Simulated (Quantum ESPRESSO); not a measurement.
The system is YbAl3.

```
Yb Al
1.0
     4.29210    0.00000    0.00000
     0.00000    4.29210    0.00000
     0.00000    0.00000    4.29210
Yb Al
1 3
Direct
  0.00000 0.00000 0.00000
  0.50000 0.00000 0.50000
  0.50000 0.50000 0.00000
  0.00000 0.50000 0.50000
```

The cell comes from a database or a generator and needn't be the stable form of this composition.

Base run:

| Property | Result |
| --- | --- |
| Program | Quantum ESPRESSO 7.5 |
| Functional | AM05 |
| Potentials or basis | SSSP 1.3 efficiency PBE |
| Cutoff | 748 eV |
| Density cutoff | 5987 eV |
| k mesh | 6 × 6 × 6 |
| Occupations | fermi-dirac, width 0.05 eV |
| Spin | collinear spin, ferromagnetic start |
| Starting moments | [1.0, 0.0, 0.0, 0.0] μB |

Its results: band gap on the k mesh none (metal or under the smearing width); pressure -5.6 GPa; net moment 0.00 μB per cell.

Task: After a change of settings the same cell gave: band gap on the k mesh none (metal or under the smearing width); pressure -6.8 GPa; net moment 0.00 μB per cell. Which change was it?
A. functional from AM05 to LDA; potentials or basis from SSSP 1.3 efficiency PBE to JTH 2.0 LDA; cutoff from 748 eV to 680 eV; density cutoff from 5987 eV to 4082 eV
B. functional from AM05 to vdW-DF
C. functional from AM05 to rev-vdW-DF2

Result: A.

Caveats: some levels on the path didn't converge; spin-orbit coupling is left out, which moves the levels of the heavy elements; without U or exact exchange the f levels are misplaced, which can close gaps and shift moments and volumes; the potentials were made for another functional, which shifts forces and pressure (some runs).

Wall times with 4 atoms in the input: LDA band structure, 4.6 min; AM05 band structure, 6.6 min; vdW-DF band structure, 14 min; rev-vdW-DF2 band structure, 14 min. They ran on one thread of AMD EPYC 7B13 (Zen 3). Each time covers all that its run computed. The hosts were shared with other jobs, which can slow a run.
